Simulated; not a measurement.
Na: the effect of target pressure

Na:

```
CELL_PARAMETERS angstrom
3.76700 0.00000 0.00000
-1.88350 3.26232 0.00000
0.00000 0.00000 6.15400
ATOMIC_POSITIONS crystal
Na 0.66667 0.33333 0.75000
Na 0.33333 0.66667 0.25000
```

This isn't the form of Na at room conditions, which is bcc.

Alike in all runs:

- Program: an electronic-structure code
- Task: relaxation of cell and atoms
- Functional: r2SCAN
- Potentials or basis: built-in PAW
- Cutoff: 500 eV (not typed: the program's choice for these potentials)
- k mesh: 8 × 8 × 5
- Occupations: fermi-dirac, width 0.05 eV
- Spin: no spin polarisation

Each run relaxes the cell or the atoms first.

| target pressure | relaxed volume (Å³/atom) |
| --- | --- |
| 0 GPa | 37.77 |
| 2 GPa | 31.34 |
| 5 GPa | 26.71 |
| 10 GPa | 22.63 |
| 20 GPa | 18.58 |
| 30 GPa | ? |

Q: What does the run with target pressure 30 GPa give?

A: Relaxed volume 16.35 Å³/atom.

Worked out: In Murnaghan's law V^(-B') rises as a straight line in P. The other rows fit best with B' = 3.0, V0 = 37.88 Å³/atom and B0 = 8 GPa, which gives 16.46 Å³/atom at 30 GPa, against the run's 16.35.

Caveats: the plane-wave basis is chosen anew once the cell has moved, so the energies of steps on either side of that aren't comparable; the PAW data sets come from PBE, with cores solved anew for the run's functional, which leaves a small shift of forces and pressure; the volume moved by over 15 % (some runs).

Timing: 6 timed runs behind this (r2SCAN cell relaxation; inputs of 2 atoms) took 9.9 to 25 s of wall time each (median 16 s), on 2 threads of Arm Neoverse V1. Launch command: `dft run input.yaml --threads 2 --pin off --max-ram 5632MiB --backend cpu --events-out ev --progress --plain --runs-dir out`. The hosts were shared, so the times are rough. The program was a development build.
